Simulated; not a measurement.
Input, command and steps of a relaxation.

```yaml
crystal:
  lattice:
    - [-5.1158283606, 5.1158283606, 0.0]
    - [-5.1158283606, 0.0, 5.1158283606]
    - [0.0, 5.1158283606, 5.1158283606]
  atoms:
    - { symbol: Co, position: [1.0012873651, 0.9986925154, 0.4974270099], spin: 3.0 }
    - { symbol: Zr, position: [0.5041450669, 0.9955411978, 0.496615055] }
    - { symbol: Zr, position: [0.9972921259, 0.5024037844, 0.4966068239] }
    - { symbol: Zr, position: [0.9972872931, 0.9955517674, 0.0034766255] }
    - { symbol: Zr, position: [0.5041437273, 0.5023758752, 0.4966259864] }
    - { symbol: Zr, position: [0.5041491794, 0.9955263849, 0.0034574854] }
    - { symbol: Zr, position: [0.9973018724, 0.5023710207, 0.0034623266] }
    - { symbol: Zr, position: [0.5007098427, 0.4989573417, 2.21041e-05] }
    - { symbol: O, position: [0.8534317746, 0.8525574811, 0.3543332485] }
    - { symbol: O, position: [0.4415177221, 0.8503750543, 0.3522107274] }
    - { symbol: O, position: [0.8585325658, 0.4376065254, 0.3542853343] }
    - { symbol: O, position: [0.8522384056, 0.8500959038, 0.945047498] }
    - { symbol: O, position: [0.3570295879, 0.3551965112, 0.4312119035] }
    - { symbol: O, position: [0.3569924753, 0.930119013, 0.8562755281] }
    - { symbol: O, position: [0.9318520912, 0.3552534861, 0.856364937] }
    - { symbol: O, position: [0.3569957362, 0.35529498, 0.8563429916] }
    - { symbol: O, position: [0.6131706854, 0.6115619339, 0.1125813045] }
    - { symbol: O, position: [0.1631047056, 0.6114768374, 0.112678913] }
    - { symbol: O, position: [0.6132645962, 0.1613525996, 0.1125322983] }
    - { symbol: O, position: [0.6133288371, 0.6114585006, 0.6624172662] }
    - { symbol: O, position: [0.1068355231, 0.103500259, 0.1827094958] }
    - { symbol: O, position: [0.1057696356, 0.6831388599, 0.604151038] }
    - { symbol: O, position: [0.6877355344, 0.1032868497, 0.6052787183] }
    - { symbol: O, position: [0.1042991759, 0.103862447, 0.6055090554] }
  host:
    lattice:
      - [0.0, 2.5579141803, 2.5579141803]
      - [2.5579141803, 0.0, 2.5579141803]
      - [2.5579141803, 2.5579141803, 0.0]
    atoms:
      - { symbol: Zr, position: [0.0, 0.0, 0.0] }
      - { symbol: O, position: [0.25, 0.25, 0.25] }
      - { symbol: O, position: [0.75, 0.75, 0.75] }
total_charge: -1
basis:
  ecutwfc: 420
  xc_grid: 2
kpoints:
  mp_grid: { grid: [2, 2, 2], shift: [0.0, 0.0, 0.0] }
hamiltonian:
  xc: pbe
scf:
  occupations: { method: gaussian, width: 0.01 }
output:
  forces: true
  stress: false
  eigenvalues: true
  populations: true
  charged_corrections:
    defect_position: [1.0, 1.0, 0.5]
    epsilon: [[48.3206, 0.0, 0.0], [0.0, 48.3206, 0.0], [0.0, 0.0, 48.3206]]
magnetization:
  spin_polarized: true
relax:
  adjacent_minimum: "off"
  f_tol: 0.025
  max_steps: 45
```

```bash
dft run input.yaml --threads 4 --pin off --max-ram 10240MiB --backend cpu --events-out ev --progress --plain --runs-dir out
```

These are results of DFT PBE, scalar-relativistic, plane waves, PAW, not measurements.

The cell holds a point defect: Co on a Zr site (a), charge −1.

Of 9 frames 8 are shown, positions in Å and forces in eV/Å; the SCF threshold varies from step to step. The mark taken_back stands on steps that the optimiser undid.

```xyz
24
Lattice="-5.1158 5.1158 0.0000 -5.1158 0.0000 5.1158 0.0000 5.1158 5.1158" Properties=species:S:1:pos:R:3:forces:R:3 pbc="T T T" step=1 free_energy_over_end_meV_per_atom=10.03
Co  -10.2316    7.6672    7.6539   -0.0779    0.1239    0.0352
Zr   -7.6721    5.1197    7.6336    0.0601   -0.0265    0.5667
Zr   -7.6722    7.6425    5.1108   -0.0261    0.7816    0.0366
Zr  -10.1950    5.1197    5.1109   -0.6709   -0.0166   -0.0251
Zr   -5.1492    5.1198    5.1107    0.6129    0.0850   -0.0644
Zr   -7.6721    2.5968    5.1106   -0.0074   -0.7036   -0.0381
Zr   -7.6721    5.1197    2.5878    0.0049    0.0321   -0.5982
Zr   -5.1141    2.5617    2.5527    0.0026   -0.0178    0.0111
O    -8.7275    6.1787    6.1742    0.1348   -0.2366   -0.1660
O    -6.6091    4.0606    6.1522   -0.2583    0.2564    0.0820
O    -6.6308    6.2046    4.0512    0.1206   -0.6067    0.0967
O    -8.7088    9.1946    9.1836    0.0508    0.1213    0.0632
O    -3.6436    4.0325    4.0231   -0.1293   -0.0498   -0.1819
O    -6.5846    6.2069    9.1389    0.0786    0.1138   -0.1916
O    -6.5846    9.1482    6.1984    0.1541   -0.1299    0.1404
O    -3.6440    6.2072    6.1985   -0.1646    0.1132    0.1122
O    -6.2655    3.7128    3.7046    0.1579   -0.0032   -0.1622
O    -3.9626    1.4109    3.7047   -0.2192    0.1287   -0.1109
O    -3.9628    3.7131    1.4011   -0.0622   -0.0982    0.1260
O    -6.2658    6.5265    6.5169    0.1201    0.0481    0.1099
O    -1.0760    1.4813    1.4642   -0.5535   -0.5536   -0.6819
O    -4.0359    3.6318    6.5856    0.5175    0.6522   -0.6366
O    -4.0467    6.6148    3.6249    0.6864   -0.7061    0.8353
O    -1.0649    3.6313    3.6290   -0.5318    0.6925    0.6415
24
Lattice="-5.1158 5.1158 0.0000 -5.1158 0.0000 5.1158 0.0000 5.1158 5.1158" Properties=species:S:1:pos:R:3:forces:R:3 pbc="T T T" step=2 free_energy_over_end_meV_per_atom=4.15
Co  -10.2295    7.6682    7.6679   -0.0314    0.0567    0.0017
Zr   -7.6745    5.1251    7.6566    0.0325   -0.0418   -0.3170
Zr   -7.6667    7.6578    5.1029   -0.0419   -0.1477    0.0478
Zr  -10.2213    5.1198    5.1072    0.1953    0.0092   -0.0028
Zr   -5.1230    5.1121    5.1183   -0.2156    0.0632   -0.0649
Zr   -7.6701    2.5823    5.1077   -0.0240    0.1588    0.0178
Zr   -7.6762    5.1195    2.5614    0.0324    0.0006    0.2732
Zr   -5.1154    2.5647    2.5481   -0.0101    0.0239   -0.0246
O    -8.7057    6.1511    6.1458   -0.0857    0.1574    0.1580
O    -6.6359    4.0880    6.1452    0.0694   -0.1315    0.1743
O    -6.6421    6.1500    4.0754    0.1079    0.1628   -0.1877
O    -8.6981    9.2132    9.1945   -0.1135   -0.1622   -0.1764
O    -3.6630    4.0121    3.9981    0.1434    0.0759    0.1098
O    -6.5654    6.2345    9.1113   -0.1367   -0.0813    0.1075
O    -6.5628    9.1229    6.2188   -0.1257    0.1092   -0.0910
O    -3.6665    6.2342    6.2178    0.1568   -0.1474   -0.0277
O    -6.2576    3.7211    3.6944    0.0176   -0.1159    0.0148
O    -3.9755    1.4140    3.6989    0.0489    0.0392    0.0069
O    -3.9631    3.7136    1.4036   -0.0585   -0.0648    0.0195
O    -6.2600    6.5242    6.5192    0.0191    0.0824    0.0112
O    -1.0833    1.4764    1.4475   -0.3178   -0.3263   -0.3872
O    -4.0266    3.6430    6.5710    0.2937    0.3695   -0.4052
O    -4.0339    6.5973    3.6614    0.3445   -0.3299    0.3520
O    -1.0760    3.6578    3.6491   -0.3005    0.2398    0.3902
24
Lattice="-5.1158 5.1158 0.0000 -5.1158 0.0000 5.1158 0.0000 5.1158 5.1158" Properties=species:S:1:pos:R:3:forces:R:3 pbc="T T T" step=3 free_energy_over_end_meV_per_atom=2.58
Co  -10.2292    7.6729    7.6684   -0.0090    0.0169   -0.0049
Zr   -7.6733    5.1229    7.6564    0.0179   -0.0195   -0.4676
Zr   -7.6699    7.6681    5.1063   -0.0132   -0.2770    0.0133
Zr  -10.2265    5.1207    5.1082    0.3083    0.0001   -0.0066
Zr   -5.1177    5.1176    5.1122   -0.3075    0.0157   -0.0117
Zr   -7.6709    2.5721    5.1087   -0.0061    0.2965    0.0076
Zr   -7.6736    5.1203    2.5605    0.0030    0.0000    0.4597
Zr   -5.1150    2.5644    2.5491    0.0070   -0.0051    0.0013
O    -8.7243    6.1747    6.1785    0.1154   -0.0886    0.0368
O    -6.6205    4.0688    6.1782   -0.1082    0.0771    0.0246
O    -6.6207    6.1725    4.0400   -0.1136   -0.0658   -0.0370
O    -8.7201    9.1878    9.1591    0.1070    0.0666   -0.0396
O    -3.6600    4.0132    3.9890    0.1404    0.1104    0.0288
O    -6.5663    6.2303    9.1031   -0.1491   -0.1093    0.0218
O    -6.5652    9.1256    6.2303   -0.1455    0.1307   -0.0256
O    -3.6628    6.2327    6.2288    0.1515   -0.1601    0.0158
O    -6.2589    3.7161    3.7072    0.0684   -0.1025    0.0178
O    -3.9706    1.4144    3.7093   -0.0424    0.0741    0.0010
O    -3.9656    3.7131    1.3938   -0.0845   -0.0684    0.0010
O    -6.2604    6.5277    6.5089    0.0653    0.0825   -0.0058
O    -1.0701    1.4831    1.4104   -0.3493   -0.3219   -0.2816
O    -4.0416    3.6397    6.5312    0.3469    0.3568   -0.3016
O    -4.0425    6.6000    3.6954    0.3480   -0.3123    0.2559
O    -1.0664    3.6440    3.6892   -0.3507    0.3028    0.2968
24
Lattice="-5.1158 5.1158 0.0000 -5.1158 0.0000 5.1158 0.0000 5.1158 5.1158" Properties=species:S:1:pos:R:3:forces:R:3 pbc="T T T" step=4 free_energy_over_end_meV_per_atom=0.68
Co  -10.2294    7.6786    7.6677    0.0074   -0.0042   -0.0071
Zr   -7.6718    5.1207    7.6317   -0.0100    0.0126    0.1604
Zr   -7.6718    7.6659    5.1086    0.0021    0.2075   -0.0054
Zr  -10.2208    5.1209    5.1082   -0.1917    0.0052    0.0034
Zr   -5.1233    5.1210    5.1087    0.2088   -0.0070    0.0077
Zr   -7.6720    2.5746    5.1097    0.0062   -0.2136   -0.0036
Zr   -7.6718    5.1201    2.5848   -0.0059    0.0013   -0.1330
Zr   -5.1141    2.5633    2.5501    0.0077   -0.0199    0.0215
O    -8.7221    6.1764    6.1875    0.0256   -0.0508   -0.0100
O    -6.6243    4.0684    6.1878   -0.0079    0.0325   -0.0284
O    -6.6200    6.1734    4.0295   -0.0467   -0.0266    0.0204
O    -8.7215    9.1822    9.1473    0.0320    0.0541    0.0108
O    -3.6489    4.0216    3.9787   -0.0107    0.0109   -0.0296
O    -6.5770    6.2204    9.0929    0.0132   -0.0204   -0.0243
O    -6.5762    9.1361    6.2418   -0.0019    0.0141    0.0208
O    -3.6505    6.2207    6.2426   -0.0091    0.0054    0.0030
O    -6.2529    3.7051    3.7193    0.0167    0.0068    0.1122
O    -3.9726    1.4206    3.7190   -0.0325   -0.0008    0.0980
O    -3.9739    3.7065    1.3850   -0.0188    0.0135   -0.1157
O    -6.2541    6.5359    6.4992    0.0225   -0.0055   -0.1092
O    -1.0816    1.4719    1.3813    0.0634    0.0722    0.0617
O    -4.0322    3.6590    6.4990   -0.0542   -0.1022    0.0637
O    -4.0282    6.5867    3.7201   -0.0760    0.0779   -0.0559
O    -1.0807    3.6529    3.7217    0.0598   -0.0629   -0.0615
24
Lattice="-5.1158 5.1158 0.0000 -5.1158 0.0000 5.1158 0.0000 5.1158 5.1158" Properties=species:S:1:pos:R:3:forces:R:3 pbc="T T T" step=6 free_energy_over_end_meV_per_atom=0.14
Co  -10.2293    7.6775    7.6659   -0.0076    0.0102    0.0006
Zr   -7.6719    5.1211    7.6273    0.0081   -0.0102   -0.0837
Zr   -7.6717    7.6816    5.1088    0.0097   -0.0934    0.0085
Zr  -10.2343    5.1213    5.1089    0.1167   -0.0163    0.0078
Zr   -5.1088    5.1204    5.1097   -0.1293    0.0058   -0.0051
Zr   -7.6714    2.5595    5.1095   -0.0033    0.1151   -0.0023
Zr   -7.6723    5.1210    2.5914    0.0129   -0.0028    0.0684
Zr   -5.1138    2.5625    2.5517   -0.0018    0.0135   -0.0106
O    -8.7150    6.1658    6.2047   -0.0280    0.0177   -0.0559
O    -6.6280    4.0760    6.2021    0.0135   -0.0035   -0.0245
O    -6.6303    6.1678    4.0145    0.0550   -0.0182    0.0505
O    -8.7131    9.1938    9.1315   -0.0372   -0.0280    0.0552
O    -3.6359    4.0387    3.9588   -0.0609   -0.0483   -0.0086
O    -6.5909    6.2027    9.0743    0.0537    0.0562   -0.0083
O    -6.5915    9.1548    6.2606    0.0650   -0.0604   -0.0014
O    -3.6362    6.2030    6.2607   -0.0682    0.0612   -0.0071
O    -6.2377    3.6884    3.7524    0.0456   -0.0282   -0.0063
O    -3.9892    1.4369    3.7516   -0.0516    0.0410    0.0069
O    -3.9895    3.6896    1.3514   -0.0386   -0.0462    0.0016
O    -6.2381    6.5523    6.4673    0.0411    0.0342   -0.0038
O    -1.0696    1.4901    1.3556    0.0394    0.0341   -0.0013
O    -4.0423    3.6360    6.4720   -0.0443   -0.0292    0.0027
O    -4.0428    6.6074    3.7453   -0.0251    0.0129    0.0188
O    -1.0680    3.6347    3.7464    0.0351   -0.0170   -0.0020
24
Lattice="-5.1158 5.1158 0.0000 -5.1158 0.0000 5.1158 0.0000 5.1158 5.1158" Properties=species:S:1:pos:R:3:forces:R:3 pbc="T T T" step=7 free_energy_over_end_meV_per_atom=0.05
Co  -10.2294    7.6773    7.6672    0.0003    0.0046   -0.0024
Zr   -7.6720    5.1211    7.6255    0.0028    0.0053    0.0463
Zr   -7.6705    7.6766    5.1089   -0.0194    0.0039   -0.0077
Zr  -10.2286    5.1201    5.1092   -0.0031    0.0204   -0.0126
Zr   -5.1154    5.1207    5.1095    0.0201   -0.0026    0.0032
Zr   -7.6722    2.5654    5.1094    0.0087   -0.0224   -0.0022
Zr   -7.6712    5.1200    2.5923   -0.0191    0.0153   -0.0337
Zr   -5.1141    2.5635    2.5505    0.0094   -0.0224    0.0205
O    -8.7160    6.1661    6.1970    0.0275   -0.0128    0.0162
O    -6.6286    4.0769    6.1970   -0.0187    0.0061    0.0106
O    -6.6264    6.1647    4.0217   -0.0470   -0.0004   -0.0261
O    -8.7147    9.1923    9.1393    0.0295    0.0229   -0.0344
O    -3.6438    4.0318    3.9595    0.0358    0.0182   -0.0222
O    -6.5836    6.2106    9.0749   -0.0329   -0.0235   -0.0246
O    -6.5826    9.1463    6.2589   -0.0402    0.0293    0.0356
O    -3.6449    6.2118    6.2580    0.0460   -0.0420    0.0485
O    -6.2379    3.6903    3.7485   -0.0380    0.0212    0.0086
O    -3.9893    1.4363    3.7490    0.0369   -0.0220   -0.0008
O    -3.9891    3.6898    1.3542    0.0325    0.0336   -0.0132
O    -6.2385    6.5518    6.4694   -0.0349   -0.0198   -0.0108
O    -1.0690    1.4898    1.3624   -0.0200   -0.0127   -0.0045
O    -4.0433    3.6368    6.4796    0.0259    0.0081   -0.0089
O    -4.0431    6.6058    3.7403    0.0175   -0.0044    0.0044
O    -1.0676    3.6369    3.7399   -0.0194   -0.0039    0.0101
24
Lattice="-5.1158 5.1158 0.0000 -5.1158 0.0000 5.1158 0.0000 5.1158 5.1158" Properties=species:S:1:pos:R:3:forces:R:3 pbc="T T T" step=8 free_energy_over_end_meV_per_atom=0.06 taken_back
Co  -10.2295    7.6817    7.6675    0.0029   -0.0098   -0.0008
Zr   -7.6707    5.1199    7.6325   -0.0026    0.0059    0.0166
Zr   -7.6715    7.6751    5.1099   -0.0104    0.0201   -0.0081
Zr  -10.2220    5.1213    5.1107   -0.0388    0.0129   -0.0093
Zr   -5.1208    5.1224    5.1078    0.0454   -0.0083    0.0077
Zr   -7.6719    2.5673    5.1083    0.0039   -0.0304    0.0075
Zr   -7.6707    5.1209    2.5858   -0.0141    0.0068   -0.0143
Zr   -5.1135    2.5636    2.5507    0.0027   -0.0112    0.0117
O    -8.7169    6.1598    6.2007    0.0206   -0.0190    0.0082
O    -6.6246    4.0818    6.2009   -0.0209    0.0035    0.0017
O    -6.6252    6.1589    4.0187   -0.0429   -0.0011   -0.0122
O    -8.7191    9.1970    9.1337    0.0306    0.0201   -0.0215
O    -3.6503    4.0357    3.9567    0.0384    0.0176   -0.0102
O    -6.5790    6.2060    9.0741   -0.0321   -0.0220   -0.0128
O    -6.5768    9.1506    6.2611   -0.0402    0.0297    0.0183
O    -3.6496    6.2070    6.2599    0.0498   -0.0362    0.0330
O    -6.2411    3.6843    3.7525   -0.0483    0.0066    0.0049
O    -3.9879    1.4420    3.7537    0.0526   -0.0112    0.0001
O    -3.9862    3.6834    1.3490    0.0441    0.0211   -0.0059
O    -6.2400    6.5576    6.4655   -0.0474   -0.0060   -0.0049
O    -1.0748    1.4991    1.3630   -0.0122   -0.0437   -0.0263
O    -4.0343    3.6261    6.4770    0.0050    0.0459   -0.0197
O    -4.0378    6.6149    3.7418    0.0103   -0.0297    0.0137
O    -1.0779    3.6267    3.7410    0.0034    0.0382    0.0228
24
Lattice="-5.1158 5.1158 0.0000 -5.1158 0.0000 5.1158 0.0000 5.1158 5.1158" Properties=species:S:1:pos:R:3:forces:R:3 pbc="T T T" step=9 free_energy_over_end_meV_per_atom=0.00
Co  -10.2294    7.6784    7.6671    0.0000    0.0020    0.0003
Zr   -7.6718    5.1210    7.6276    0.0014    0.0015    0.0120
Zr   -7.6713    7.6768    5.1091   -0.0043    0.0005   -0.0022
Zr  -10.2278    5.1208    5.1092    0.0008    0.0042   -0.0036
Zr   -5.1156    5.1209    5.1094    0.0025   -0.0011   -0.0005
Zr   -7.6717    2.5651    5.1092    0.0018   -0.0039   -0.0007
Zr   -7.6716    5.1207    2.5906   -0.0033    0.0032   -0.0068
Zr   -5.1137    2.5632    2.5511    0.0009   -0.0046    0.0056
O    -8.7149    6.1639    6.2010    0.0076   -0.0056    0.0016
O    -6.6286    4.0783    6.2010   -0.0061    0.0034    0.0006
O    -6.6282    6.1634    4.0177   -0.0133   -0.0030   -0.0059
O    -8.7145    9.1941    9.1340    0.0087    0.0082   -0.0070
O    -3.6429    4.0344    3.9556    0.0096    0.0038   -0.0053
O    -6.5846    6.2075    9.0713   -0.0088   -0.0046   -0.0057
O    -6.5842    9.1499    6.2629   -0.0106    0.0067    0.0087
O    -3.6433    6.2078    6.2628    0.0133   -0.0079    0.0115
O    -6.2380    3.6868    3.7534   -0.0111    0.0088    0.0064
O    -3.9894    1.4394    3.7534    0.0118   -0.0103    0.0054
O    -3.9893    3.6869    1.3494    0.0104    0.0116   -0.0084
O    -6.2381    6.5551    6.4650   -0.0108   -0.0090   -0.0070
O    -1.0680    1.4931    1.3571   -0.0076   -0.0045   -0.0022
O    -4.0435    3.6332    6.4733    0.0077    0.0027   -0.0023
O    -4.0437    6.6090    3.7456    0.0065   -0.0021    0.0023
O    -1.0676    3.6331    3.7455   -0.0069    0.0001    0.0031
```

It took 2.6 min on 4 threads of Arm Neoverse V1 (shared host), peak memory 1.3 GiB.